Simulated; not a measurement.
**YN: what symmetry allows forces and stress to be**

```yaml
crystal:
  lattice:
    - [0.10592, 2.47410, 2.63478]
    - [2.55942, 0.10592, 2.63478]
    - [2.66534, 2.58002, 0.00000]
  atoms:
    - { symbol: Y, position: [0.02832, 0.02832, 0.97168] }
    - { symbol: N, position: [0.72168, 0.72168, 0.77832] }
```

Level of theory: DFT r2SCAN, scalar-relativistic, plane waves, PAW.

Cutoff 500 eV; k points 10×10×10 on the computed 2-atom cell (Γ-centred); Gaussian smearing, width 0.02 eV; no spin polarisation.

This distorted cell has space group C2, with 2 operations.

Without a calculation: in which directions can each atom feel a force?

A force must be left unchanged by every operation that keeps its atom in place, so it lies in the space that those operations leave fixed. Atoms that the group maps onto each other feel forces of one size.
```csv
atom,site symmetry,operations at the site,equivalent to atom,allowed force (Cartesian)
Y1,2,2,1,"along (0.00, 0.00, 1.00)"
N2,2,2,2,"along (0.00, 0.00, 1.00)"
```

That leaves 2 independent force components of 6, tied by 1 condition that the forces sum to zero, so 1 remains. A relaxation in this cell that keeps the symmetry moves the atoms in these directions alone.

And the stress tensor?

It must be invariant under the point group, which leaves 4 independent components: yz, xz vanish.

Do the computed values obey this?

Yes. Forces (eV/Å):
```
Y1   0.000  0.000 -4.965
N2   0.000  0.000  4.965
```

Stress (GPa, compression positive, xx yy zz yz xz xy): 28.88 27.49 19.99 0.00 0.00 -28.62. The program imposes the same operations on density, forces and stress, so this confirms the analysis and is no independent test of the calculation.

This zinc-blende form isn't the usual stable structure of the compound.

Cost: the r2SCAN single point behind this (2 atoms in its input) took 58 s (wall time) on one thread (processor not recorded). Command: `dft run input.yaml --threads 1 --pin off --max-ram 2560MiB --backend cpu --events-out ev --progress --plain --runs-dir out`. The program was a development build.
